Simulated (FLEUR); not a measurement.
The system is CuO (Tenorite).

```xyz
4
Lattice="2.3418 -1.7113 0.0000 2.3418 1.7113 0.0000 -0.8500 0.0000 5.0579" Properties=species:S:1:pos:R:3 pbc="T T T"
Cu    0.7459   -0.8557    2.5289
Cu    1.1709    0.8557    0.0000
O     1.7043    0.2793    3.7934
O     2.1293   -0.2793    1.2645
```

| Quantity | Value |
| --- | --- |
| Program | FLEUR MaX-R8.1 (later development tree) |
| Task | single point |
| Functional | PBEsol |
| Potentials or basis | all-electron |
| Basis | FLAPW |
| Kmax | 5.21 1/bohr |
| k mesh | 10 × 10 × 5 |
| Occupations | fermi-dirac, width 0.05 eV |
| Spin | no spin polarisation |
| Gmax | 16.2 1/bohr |
| Muffin-tin radii | Cu 1.88, O 1.43 bohr |
| lmax | Cu 8, O 8 |
| lnonsphr | Cu 8, O 8 |
| Local orbitals a species | Cu 5, O 3 |
| Max iterations | 60 |
| Mixing factor | 0.05 |
| Mixer | Anderson |
| Mixer history | 15 |

On this cell: largest force 0.361 eV/Å; band gap on the k mesh none (metal or under the smearing width).

The same run follows on a disturbed copy (atoms moved at random, drawn with an rms of 0.05 Å):

```xyz
4
Lattice="2.3418 -1.7113 0.0000 2.3418 1.7113 0.0000 -0.8500 0.0000 5.0579" Properties=species:S:1:pos:R:3 pbc="T T T"
Cu    0.7398   -0.8817    2.5292
Cu    1.1850    0.8812    0.0393
O     1.6884    0.2902    3.8152
O     2.1015   -0.2909    1.2727
```

Question: What changes?

Answer: The energy (extrapolated to zero smearing) moves by +5.4 meV/atom; largest force 0.493 eV/Å; band gap on the k mesh none (metal or under the smearing width).

Forces on the atoms (eV/Å):
```
Cu  -0.046  0.139  0.374
Cu  -0.188  0.004 -0.328
O    0.096 -0.473 -0.098
O    0.138  0.330  0.051
```

Caveats: the run has no spin polarisation; semilocal functionals often make such compounds metallic where correlation or magnetic order opens a gap, which also shifts bond lengths.

Cost: one of the runs behind this, the PBEsol single point (4 atoms in its input), needed 4.3 min of wall time on 4 MPI ranks of Arm Neoverse V1. The command was `inpgen -f crystal.txt -profile fastHighL; mpirun -n 4 fleur_MPI -pe_per_kpt 1`. The host was shared with other jobs, which can slow a run.
